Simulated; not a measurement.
Input and command of a plane-wave DFT calculation:

```yaml
crystal:
  lattice:
    - [4.3969983976, 7.6158246255, 0.0]
    - [8.7939967953, 0.0, 0.0]
    - [4.3969983976, 2.5386082085, -7.43]
  atoms:
    - { symbol: Ca, position: [0.2313, 0.2313, 0.3061] }
    - { symbol: Ca, position: [0.2313, 0.7313, 0.3061] }
    - { symbol: Ca, position: [0.7313, 0.2313, 0.3061] }
    - { symbol: Ca, position: [0.7313, 0.7313, 0.3061] }
    - { symbol: Ca, position: [0.7687, 0.7687, 0.6939] }
    - { symbol: Ca, position: [0.7687, 0.2687, 0.6939] }
    - { symbol: Ca, position: [0.2687, 0.7687, 0.6939] }
    - { symbol: Ca, position: [0.2687, 0.2687, 0.6939] }
    - { symbol: As, position: [0.5, 0.5, 0.5] }
    - { symbol: As, position: [0.5, 0.0, 0.5] }
    - { symbol: As, position: [0.0, 0.5, 0.5] }
    - { symbol: As, position: [0.0, 0.0, 0.5] }
    - { symbol: I, position: [0.0, 0.0, 0.0] }
    - { symbol: I, position: [0.0, 0.5, 0.0] }
    - { symbol: I, position: [0.5, 0.0, 0.0] }
    - { symbol: I, position: [0.5, 0.5, 0.0] }
  symmetry: { detect: false }
basis:
  ecutwfc: 420
kpoints:
  mp_grid: { grid: [2, 2, 2], shift: [0.5, 0.5, 0.5] }
hamiltonian:
  xc: pbe
scf:
  occupations: { method: gaussian, width: 0.1 }
output:
  forces: true
  stress: true
  eigenvalues: true
```

```bash
dft run input.yaml --threads 4 --pin off --max-ram 5120MiB --backend cpu --events-out ev --progress --plain --runs-dir out
```

Processor: AMD EPYC 7R43 64-Core Processor (Zen 3), 4 threads, on a host shared with other jobs.

**Question.** Estimate time, memory and problem size.

**Answer.** About 7 s on 4 threads of AMD EPYC 7R43 64-Core Processor (Zen 3), on a shared host, peak memory 1.5 GiB. It solves 125 bands at 4 k points (the mesh reduced by the symmetry that the task leaves, which can be less than the crystal's) with about 9667 plane waves, in 8 SCF iterations.
